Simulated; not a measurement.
## TiPd: the effect of functional

TiPd:

```
Pd Ti
1.0
     2.75725    0.00000    0.00000
     0.00000    2.75725    0.00000
     0.00000    0.00000    3.78685
Pd Ti
1 1
Direct
  0.50000 0.50000 0.50000
  0.00000 0.00000 0.00000
```

The cell comes from a database or a generator and needn't be the stable form of this composition.

The cell isn't the ideal one: volume scaled by 0.94.

Alike in all runs:

```yaml
Program: an electronic-structure code
Task: single point
Potentials_or_basis: built-in PAW
k_mesh: 9 × 9 × 7
Occupations: fermi-dirac, width 0.05 eV
Spin: no spin polarisation
```

```csv
functional,cutoff,pressure (GPa)
LDA,420 eV (not typed: the program's choice for these potentials),1.6
PBEsol,420 eV (not typed: the program's choice for these potentials),7.3
r2SCAN,500 eV (not typed: the program's choice for these potentials),?
```

Q: What does the run with functional r2SCAN give?

A: Pressure 11.8 GPa.

Caveats: the PAW data sets come from PBE, with cores solved anew for the run's functional, which leaves a small shift of forces and pressure.

Runs at the PBE level aren't shown here.

Wall-clock times with 2 atoms in the input: PBEsol single point, 2.2 s; LDA single point, 2.7 s; r2SCAN single point, 5.9 s. They ran on one thread of Intel Xeon at 2.3 GHz. Each time covers all that its run computed. The hosts were shared, and the program was a development build.
